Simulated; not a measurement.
Input and command of a calculation (plane waves; scalar-relativistic PAW potentials unless the input names others):

```yaml
crystal:
  lattice:
    - [0.0, 4.8271903401, -3.2381522501]
    - [0.0, -4.8271903401, -3.2381522501]
    - [-4.8271903401, 0.0, 3.2381522501]
  atoms:
    - { symbol: Sn, position: [0.25, 0.75, 0.5] }
    - { symbol: Sn, position: [0.75, 0.25, 0.5] }
    - { symbol: Sn, position: [0.5, 0.5, 0.0] }
    - { symbol: Sn, position: [0.0, 0.0, 0.0] }
    - { symbol: O, position: [0.5565765233, 0.75, 0.8065765233] }
    - { symbol: O, position: [0.0565765233, 0.25, 0.8065765233] }
    - { symbol: O, position: [0.9434234767, 0.75, 0.1934234767] }
    - { symbol: O, position: [0.4434234767, 0.25, 0.1934234767] }
    - { symbol: O, position: [0.5, 0.1934234767, 0.6934234767] }
    - { symbol: O, position: [0.0, 0.6934234767, 0.6934234767] }
    - { symbol: O, position: [0.5, 0.8065765233, 0.3065765233] }
    - { symbol: O, position: [0.0, 0.3065765233, 0.3065765233] }
basis:
  ecutwfc: "520 ev"
kpoints:
  mp_grid: { grid: [6, 6, 6] }
hamiltonian:
  xc: pbe
scf:
  occupations: { method: gaussian, width: 0.02 }
  max_iter: 100
output:
  forces: true
  eigenvalues: true
  stress: true
```

```bash
dft run input.yaml --threads 2 --pin off --max-ram 5120MiB --backend cpu --events-out ev --progress --plain --runs-dir out
```

Will this input run?

The program refuses it, because of a cutoff in the wrong unit (basis.ecutwfc: 420 → "520 ev"). With the sound run's settings it is accepted.

Abridged log:
```
Error: YAML parse error: error: line 20 column 12: unknown unit factor `ev` — a unit is read by its exact case: `eV` is a unit here, `ev` is not
  --> <input>:20:12
   |
18 |     - { symbol: O, position: [0.0, 0.3065765233, 0.3065765233] }
19 | basis:
20 |   ecutwfc: "520 ev"
   |            ^ unknown unit factor `ev` — a unit is read by its exact case: `eV` is a unit here, `ev` is not
21 | kpoints:
22 |   mp_grid: { grid: [6, 6, 6] }
   |
```